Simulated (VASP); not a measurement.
# Sc (Fm-3m) in VASP: reference runs

Reference runs on Sc: the cell as given and a disturbed copy, and energy against volume gives the equilibrium volume and stiffness.

Everything below comes from runs of VASP 6.6.1. Logs are shortened: lines on timing, memory, paths and dates and some standing lists are left out, and cuts for length are marked.

### 1 Starting point

It takes space group Fm-3m (No. 225, cubic). The conventional cell has a = 4.520 Å, b = 4.520 Å, c = 4.520 Å, α = 90.00°, β = 90.00°, γ = 90.00°. Sc (site symmetry m-3m) has 12 Sc at 3.20 Å as nearest neighbours.

This isn't the form of Sc at room conditions, which is hcp.

### 2 Single point, PBE

The input, INCAR:

```
SYSTEM = Sc
  PREC = Accurate
  ENCUT = 520
  EDIFF = 1E-7
  ISMEAR = -1
  SIGMA = 0.05
  LREAL = .False.
  LASPH = .True.
  NELM = 80
  ALGO = Normal
  ISIF = 2
  LWAVE = .False.
  LCHARG = .False.
  GGA = PE
  NBANDS = 12
```

The input, KPOINTS:

```
regular mesh
0
Gamma
  10 10 10
  0 0 0
```

The input, POSCAR:

```
Sc
1.0
    0.0000000000      2.2600000000      2.2600000000
    2.2600000000      0.0000000000      2.2600000000
    2.2600000000      2.2600000000      0.0000000000
Sc
1
Direct
    0.0000000000      0.0000000000      0.0000000000
```

Potentials or basis: VASP PAW PBE potentials, release 64 (Sc_sv).

Launch:

```console
$ cat potpaw_PBE.64/Sc_sv/POTCAR > POTCAR
$ mpirun -np 1 vasp_std > vasp.out
```

OUTCAR:

```text
SYSTEM = Sc
   PREC = Accurate
   ENCUT = 520
   EDIFF = 1E-7
   ISMEAR = -1
   LREAL = .False.
   LASPH = .True.
   NELM = 80
   ISIF = 2
   GGA = PE

 ion  position               nearest neighbor table
   1  0.000  0.000  0.000-

  LATTYP: Found a face centered cubic cell.
 ALAT       =     4.5200000000

  Lattice vectors:

 A1 = (   0.0000000000,   2.2600000000,   2.2600000000)
 A2 = (   2.2600000000,   0.0000000000,   2.2600000000)
 A3 = (   2.2600000000,   2.2600000000,   0.0000000000)

Analysis of symmetry for initial positions (statically):
=====================================================================
 Subroutine PRICEL returns:
 Original cell was already a primitive cell.

 Routine SETGRP: Setting up the symmetry group for a
 face centered cubic supercell.

 Subroutine GETGRP returns: Found 48 space group operations
 (whereof 48 operations were pure point group operations)
 out of a pool of 48 trial point group operations.

The static configuration has the point symmetry O_h .

Analysis of symmetry for dynamics (positions and initial velocities):
=====================================================================
 Subroutine PRICEL returns:
 Original cell was already a primitive cell.

 Routine SETGRP: Setting up the symmetry group for a
 face centered cubic supercell.

 Subroutine GETGRP returns: Found 48 space group operations
 (whereof 48 operations were pure point group operations)
 out of a pool of 48 trial point group operations.

The dynamic configuration has the point symmetry O_h .

 Subroutine INISYM returns: Found 48 space group operations
 (whereof 48 operations are pure point group operations),
 and found     1 'primitive' translations

----------------------------------------------------------------------------------------

                                     Primitive cell

  volume of cell :      23.0864

  direct lattice vectors                    reciprocal lattice vectors
     0.000000000  2.260000000  2.260000000    -0.221238938  0.221238938  0.221238938
     2.260000000  0.000000000  2.260000000     0.221238938 -0.221238938  0.221238938
     2.260000000  2.260000000  0.000000000     0.221238938  0.221238938 -0.221238938

  length of vectors
     3.196122651  3.196122651  3.196122651     0.383197081  0.383197081  0.383197081

  position of ions in fractional coordinates (direct lattice)
     0.000000000  0.000000000  0.000000000

  ion indices of the primitive-cell ions
   primitive index   ion index
                 1           1

----------------------------------------------------------------------------------------

 KPOINTS: regular mesh

Automatic generation of k-mesh.
 Grid dimensions read from file:
 generate k-points for:   10   10   10

 Generating k-lattice:

  Cartesian coordinates                     Fractional coordinates (reciprocal lattice)
    -0.022123894  0.022123894  0.022123894     0.100000000  0.000000000  0.000000000
     0.022123894 -0.022123894  0.022123894     0.000000000  0.100000000  0.000000000
     0.022123894  0.022123894 -0.022123894     0.000000000  0.000000000  0.100000000

  Length of vectors
     0.038319708  0.038319708  0.038319708

  Shift w.r.t. Gamma in fractional coordinates (k-lattice)
     0.000000000  0.000000000  0.000000000

 Subroutine IBZKPT returns following result:
 ===========================================

 Found     47 irreducible k-points:

 Following reciprocal coordinates:
            Coordinates               Weight
  0.000000  0.000000  0.000000      1.000000
  0.100000  0.000000  0.000000      8.000000
  0.200000  0.000000  0.000000      8.000000
  0.300000  0.000000  0.000000      8.000000
  0.400000  0.000000  0.000000      8.000000
  0.500000  0.000000  0.000000      4.000000
[... 39 lines left out ...]
 -0.300000  0.400000  0.200000     24.000000
 -0.300000  0.500000  0.200000     12.000000
   k-points           NKPTS =     47   k-points in BZ     NKDIM =     47   number of bands    NBANDS=     12
   number of dos      NEDOS =    301   number of ions     NIONS =      1
[... 51 lines left out ...]
      6       5.5090      0.00000
      7       5.9686      0.00000
      8       5.9686      0.00000
      9       7.0175      0.00000
     10       7.3954      0.00000
     11      17.3726      0.00000
     12      19.3523      0.00000

 k-point     8 :       0.2000    0.1000    0.0000
  band No.  band energies     occupation
      1     -45.0995      2.00000
      2     -23.6413      2.00000
      3     -23.5369      2.00000
      4     -23.5296      2.00000
      5      -0.2318      2.00000
      6       5.1363      0.00000
      7       6.1017      0.00000
      8       6.1490      0.00000
      9       6.8198      0.00000
     10       7.4773      0.00000
     11      17.1115      0.00000
     12      17.9686      0.00000
[... 406 lines left out ...]
 k-point    36 :       0.4000    0.3000    0.1000
  band No.  band energies     occupation
      1     -45.0533      2.00000
      2     -23.8306      2.00000
      3     -23.6387      2.00000
      4     -23.5991      2.00000
      5       1.7206      2.00000
      6       4.1731      0.60897
      7       5.3411      0.00000
      8       7.0779      0.00000
      9       7.2256      0.00000
     10       8.2756      0.00000
     11      15.2210      0.00000
     12      15.5760      0.00000

 k-point    37 :       0.5000    0.3000    0.1000
  band No.  band energies     occupation
      1     -45.0378      2.00000
      2     -23.8828      2.00000
      3     -23.6872      2.00000
      4     -23.6184      2.00000
      5       2.5997      2.00000
      6       4.0150      1.82374
      7       4.9518      0.00000
      8       6.9241      0.00000
      9       7.8968      0.00000
     10       8.9258      0.00000
     11      13.0439      0.00000
     12      15.2336      0.00000

 k-point    38 :      -0.4000    0.3000    0.1000
  band No.  band energies     occupation
      1     -45.0296      2.00000
      2     -23.8988      2.00000
      3     -23.7292      2.00000
      4     -23.6234      2.00000
      5       3.3557      2.00000
      6       3.7594      1.99884
      7       4.8506      0.00000
      8       6.7044      0.00000
      9       8.1660      0.00000
     10       9.8341      0.00000
     11      11.3066      0.00000
     12      14.9205      0.00000

 k-point    39 :      -0.3000    0.3000    0.1000
  band No.  band energies     occupation
      1     -45.0321      2.00000
      2     -23.8816      2.00000
      3     -23.7439      2.00000
      4     -23.6079      2.00000
      5       3.2363      2.00000
      6       4.0271      1.78072
      7       4.6816      0.00003
      8       6.6452      0.00000
      9       7.8640      0.00000
     10       9.6364      0.00000
     11      12.0144      0.00000
     12      14.2444      0.00000

 k-point    40 :      -0.2000    0.3000    0.1000
  band No.  band energies     occupation
      1     -45.0442      2.00000
      2     -23.8576      2.00000
      3     -23.7014      2.00000
      4     -23.5818      2.00000
      5       2.4155      2.00000
      6       4.3562      0.02225
      7       4.8268      0.00000
      8       6.6903      0.00000
      9       7.3288      0.00000
     10       8.9892      0.00000
     11      13.9874      0.00000
     12      14.1775      0.00000

 [... further k-points ...]
[... 5 lines left out ...]
  --------------------------------------------------------------------------------------
  -------------------------------------------------------------------------------------
  Total        0.5520102      0.5520102      0.5520102     -0.0000000     -0.0000000     -0.0000000
  in kB       38.3091403     38.3091403     38.3091403     -0.0000000     -0.0000000     -0.0000000
  external PRESSURE =      38.3091403 kB  Pullay stress =       0.0000000 kB

 VOLUME and BASIS-vectors are now :
 -----------------------------------------------------------------------------
  energy-cutoff  :      520.00
  volume of cell :       23.09
      direct lattice vectors                 reciprocal lattice vectors
     0.000000000  2.260000000  2.260000000    -0.221238938  0.221238938  0.221238938
     2.260000000  0.000000000  2.260000000     0.221238938 -0.221238938  0.221238938
     2.260000000  2.260000000  0.000000000     0.221238938  0.221238938 -0.221238938

 POSITION                                       TOTAL-FORCE (eV/Angst)
 -----------------------------------------------------------------------------------
      0.00000      0.00000      0.00000        -0.000000     -0.000000      0.000000
 -----------------------------------------------------------------------------------
    total drift:                                0.000000      0.000000     -0.000000

  FREE ENERGIE OF THE ION-ELECTRON SYSTEM (eV)
  ---------------------------------------------------
  free  energy   TOTEN  =        -6.1888854817 eV

  energy  without entropy=       -6.1728045680  energy(sigma->0) =       -6.18084502
```

It took 4.9 s on 1 thread of Intel Xeon Platinum 8559C (Emerald Rapids), shared host; peak memory 0.14 GiB.

What came out:

| Property | Result |
| --- | --- |
| Free energy | -6.1889 eV |
| Pressure | 3.8 GPa |
| Band gap on the k mesh | none (metal or under the smearing width) |

### 3 Single point, PBE (cell strained at random at fixed volume)

The input, INCAR:

```
SYSTEM = Sc
  PREC = Accurate
  ENCUT = 520
  EDIFF = 1E-7
  ISMEAR = -1
  SIGMA = 0.05
  LREAL = .FALSE.
  LASPH = .TRUE.
  NELM = 100
  ALGO = Normal
  ISIF = 2
  LWAVE = .FALSE.
  LCHARG = .FALSE.
  GGA = PE
  NBANDS = 12
```

The input, KPOINTS:

```
Automatic mesh
0
G
  10 10 10
  0 0 0
```

The input, POSCAR:

```
Sc
1.0
   -0.0116770000      2.2503010000      2.2952860000
    2.2484430000     -0.0235140000      2.3071230000
    2.2121240000      2.2258190000      0.0128050000
Sc
1
Direct
   -0.0081780000      0.0007790000     -0.0045000000
```

Potentials or basis: VASP PAW PBE potentials, release 64 (Sc_sv).

Launch:

```console
$ cat potpaw_PBE.64/Sc_sv/POTCAR > POTCAR
$ mpirun -np 1 vasp_std > vasp.out
```

It took 39 s on 1 thread of Intel Xeon Platinum 8559C (Emerald Rapids), shared host; peak memory 0.24 GiB.

It converged, with:

```yaml
Free_energy: -6.1865 eV
Pressure: 3.8 GPa
Band_gap_on_the_k_mesh: none (metal or under the smearing width)
```

Stress tensor (GPa, compression positive):
```
 4.11  0.90 -0.42
 0.90  3.98 -0.01
-0.42 -0.01  3.45
```

Levels at points of the mesh, in eV from the Fermi level:
```
           k point  band 3  band 4  band 5  band 6  band 7  band 8
(0.00, 0.00, 0.00)  -27.63  -27.63   -5.31    1.55    1.64    1.84
(0.50, 0.00, 0.00)  -27.70  -27.69   -1.85    0.32    1.37    1.75
(0.00, 0.50, 0.00)  -27.70  -27.68   -1.87    0.25    1.42    1.74
(0.50, 0.50, 0.00)  -27.81  -27.78   -1.67   -0.68    1.93    4.15
(0.00, 0.00, 0.50)  -27.71  -27.70   -1.81    0.48    1.49    1.55
(0.50, 0.00, 0.50)  -27.83  -27.79   -1.65   -0.72    2.23    4.13
(0.00, 0.50, 0.50)  -27.83  -27.80   -1.64   -0.74    2.33    4.13
(0.50, 0.50, 0.50)  -27.71  -27.69   -1.82    0.40    1.49    1.60
```

### 4 Equation of state, PBE, 21.70 Å³/atom (volume scaled by 0.94)

The input, INCAR:

```
PREC = Accurate
ENCUT = 520
EDIFF = 1E-7
ISMEAR = -1
SIGMA = 0.05
LREAL = F
LASPH = T
NELM = 100
ALGO = Normal
ISIF = 2
LWAVE = F
LCHARG = F
GGA = PE
NBANDS = 12
```

The input, KPOINTS:

```
regular mesh
0
Gamma
  10 10 10
```

The input, POSCAR:

```
Sc
1.0
    0.0000000000      2.2138646057      2.2138646057
    2.2138646057      0.0000000000      2.2138646057
    2.2138646057      2.2138646057      0.0000000000
Sc
1
Direct
    0.0000000000      0.0000000000      0.0000000000
```

Launch:

```console
$ cat potpaw_PBE.64/Sc_sv/POTCAR > POTCAR
$ mpirun -np 1 vasp_std > vasp.out
```

Run time: 5.9 s. Hardware: 1 thread of Intel Xeon Platinum 8559C (Emerald Rapids), shared host; peak memory 0.14 GiB.

Results (log left out):

```yaml
Free_energy: -6.1372 eV
Pressure: 8.1 GPa
Band_gap_on_the_k_mesh: none (metal or under the smearing width)
```

### 5 Equation of state, PBE, 22.16 Å³/atom (volume scaled by 0.96)

Edit INCAR of step 4 so:

```diff
@@ -7,3 +7,3 @@
 LASPH = T
-NELM = 100
+NELM = 80
 ALGO = Normal
```

KPOINTS is that of step 4.

The input, POSCAR:

```
Sc
1.0
    0.0000000000      2.2294557152      2.2294557152
    2.2294557152      0.0000000000      2.2294557152
    2.2294557152      2.2294557152      0.0000000000
Sc
1
Direct
    0.0000000000      0.0000000000      0.0000000000
```

Launch:

```console
$ cat potpaw_PBE.64/Sc_sv/POTCAR > POTCAR
$ mpirun -np 1 vasp_std > vasp.out
```

It took 6.3 s on 1 thread of Intel Xeon Platinum 8559C (Emerald Rapids), shared host; peak memory 0.13 GiB.

The run converged. Its results:

| Property | Result |
| --- | --- |
| Free energy | -6.1587 eV |
| Pressure | 6.6 GPa |
| Band gap on the k mesh | none (metal or under the smearing width) |

### 6 Equation of state, PBE, 22.62 Å³/atom (volume scaled by 0.98)

The input, INCAR:

```
PREC     = Accurate       # precision mode
ENCUT    = 520            # plane-wave cutoff, eV
EDIFF    = 1E-7           # SCF threshold, eV
ISMEAR   = -1             # smearing method
SIGMA    = 0.05           # smearing width, eV
LREAL    = False          # projectors in reciprocal space
LASPH    = True           # aspherical terms in the spheres
NELM     = 100            # most SCF steps
ALGO     = Normal         # electronic algorithm
ISIF     = 2              # what is computed and relaxed
LWAVE    = False          # write WAVECAR
LCHARG   = False          # write CHGCAR
GGA      = PE             # functional
NBANDS   = 12             # bands
```

KPOINTS is that of step 5.

The input, POSCAR:

```
Sc
1.0
    0.0000000000      2.2448317577      2.2448317577
    2.2448317577      0.0000000000      2.2448317577
    2.2448317577      2.2448317577      0.0000000000
Sc
1
Direct
    0.0000000000      0.0000000000      0.0000000000
```

Potentials or basis: VASP PAW PBE potentials, release 64 (Sc_sv).

Launch:

```console
$ cat potpaw_PBE.64/Sc_sv/POTCAR > POTCAR
$ mpirun -np 1 vasp_std > vasp.out
```

It took 6.2 s on 1 thread of Intel Xeon Platinum 8559C (Emerald Rapids), shared host; peak memory 0.14 GiB.

The run converged. Its results:

```
Free energy            : -6.1758 eV
Pressure               : 5.2 GPa
Band gap on the k mesh : none (metal or under the smearing width)
```

### 7 Equation of state, PBE, 23.55 Å³/atom (volume scaled by 1.02)

The input, INCAR:

```
  ALGO = Normal
  EDIFF = 1E-7
  ENCUT = 520
  GGA = PE
  ISIF = 2
  ISMEAR = -1
  LASPH = T
  LCHARG = F
  LREAL = F
  LWAVE = F
  NBANDS = 12
  NELM = 60
  PREC = Accurate
  SIGMA = 0.05
```

The input, KPOINTS:

```
k-points
0
Gamma
  10 10 10
```

The input, POSCAR:

```
Sc
1.0
    0.0000000000      2.2749673236      2.2749673236
    2.2749673236      0.0000000000      2.2749673236
    2.2749673236      2.2749673236      0.0000000000
Sc
1
Direct
    0.0000000000      0.0000000000      0.0000000000
```

Launch:

```console
$ cat potpaw_PBE.64/Sc_sv/POTCAR > POTCAR
$ mpirun -np 1 vasp_std > vasp.out
```

It took 8.1 s on 1 thread of Intel Xeon Platinum 8559C (Emerald Rapids), shared host; peak memory 0.13 GiB.

It converged, with:

| Item | Value |
| --- | --- |
| Free energy | -6.1984 eV |
| Pressure | 2.6 GPa |
| Band gap on the k mesh | none (metal or under the smearing width) |

### 8 Equation of state, PBE, 24.01 Å³/atom (volume scaled by 1.04)

The input, INCAR:

```
SYSTEM = Sc
PREC     = Accurate       ! precision mode
ENCUT    = 520            ! plane-wave cutoff, eV
EDIFF    = 1E-7           ! SCF threshold, eV
ISMEAR   = -1             ! smearing method
SIGMA    = 0.05           ! smearing width, eV
LREAL    = .False.        ! projectors in reciprocal space
LASPH    = .True.         ! aspherical terms in the spheres
NELM     = 100            ! most SCF steps
ALGO     = Normal         ! electronic algorithm
ISIF     = 2              ! what is computed and relaxed
LWAVE    = .False.        ! write WAVECAR
LCHARG   = .False.        ! write CHGCAR
GGA      = PE             ! functional
NBANDS   = 12             ! bands
```

The input, KPOINTS:

```
Automatic mesh
0
Gamma
  10 10 10
  0 0 0
```

The input, POSCAR:

```
Sc
1.0
    0.0000000000      2.2897402526      2.2897402526
    2.2897402526      0.0000000000      2.2897402526
    2.2897402526      2.2897402526      0.0000000000
Sc
1
Direct
    0.0000000000      0.0000000000      0.0000000000
```

Launch:

```console
$ cat potpaw_PBE.64/Sc_sv/POTCAR > POTCAR
$ mpirun -np 1 vasp_std > vasp.out
```

It took 7.1 s on 1 thread of Intel Xeon Platinum 8559C (Emerald Rapids), shared host; peak memory 0.13 GiB.

It converged, with:

| Item | Value |
| --- | --- |
| Free energy | -6.2044 eV |
| Pressure | 1.5 GPa |
| Band gap on the k mesh | none (metal or under the smearing width) |

### 9 Equation of state, PBE, 24.47 Å³/atom (volume scaled by 1.06)

The input, INCAR:

```
ALGO     = Normal         # electronic algorithm
EDIFF    = 1E-7           # SCF threshold, eV
ENCUT    = 520            # plane-wave cutoff, eV
GGA      = PE             # functional
ISIF     = 2              # what is computed and relaxed
ISMEAR   = -1             # smearing method
LASPH    = T              # aspherical terms in the spheres
LCHARG   = F              # write CHGCAR
LREAL    = F              # projectors in reciprocal space
LWAVE    = F              # write WAVECAR
NBANDS   = 12             # bands
NELM     = 100            # most SCF steps
PREC     = Accurate       # precision mode
SIGMA    = 0.05           # smearing width, eV
```

The input, KPOINTS:

```
k-points
0
Gamma
  10 10 10
```

The input, POSCAR:

```
Sc
1.0
    0.0000000000      2.3043249787      2.3043249787
    2.3043249787      0.0000000000      2.3043249787
    2.3043249787      2.3043249787      0.0000000000
Sc
1
Direct
    0.0000000000      0.0000000000      0.0000000000
```

Potentials or basis: VASP PAW PBE potentials, release 64 (Sc_sv).

Launch:

```console
$ cat potpaw_PBE.64/Sc_sv/POTCAR > POTCAR
$ mpirun -np 1 vasp_std > vasp.out
```

It took 6.6 s on 1 thread of Intel Xeon Platinum 8559C (Emerald Rapids), shared host; peak memory 0.14 GiB.

Results (log left out):

```
Free energy            : -6.2074 eV
Pressure               : 0.5 GPa
Band gap on the k mesh : none (metal or under the smearing width)
```

### 10 Equation of state, PBE

Potentials or basis: VASP PAW PBE potentials, release 64 (Sc_sv).

This step only gathers the single runs of the series.

What came out:

- Equilibrium volume: 24.72 Å³/atom (rough: see the caveat)
- Bulk modulus: 51 GPa (rough)

Energy against volume, from the lowest point:
```csv
volume (Å³/atom),energy (meV/atom)
21.701,70.16
22.163,48.75
22.625,31.65
23.086,18.52
23.548,9.05
24.010,2.98
24.472,0.00
```

Caveat: the minimum lies near or beyond the end of the volumes run.

### 11 Overview

```tsv
task	cell	gap on the mesh (eV)	pressure (GPa)
single point	as given	none	3.8
single point	cell strained at random at fixed volume	none	3.8
equation of state	as given	-	-
```

Alike in all rows: level PBE; potentials or basis VASP PAW PBE potentials, release 64 (Sc_sv); no spin polarisation; k mesh 10 × 10 × 10; cutoff (eV) 520; smearing fermi-dirac 0.05 eV.

Caveats: the minimum lies near or beyond the end of the volumes run (some runs).

Absolute energies hang on the potentials; compare differences alone.
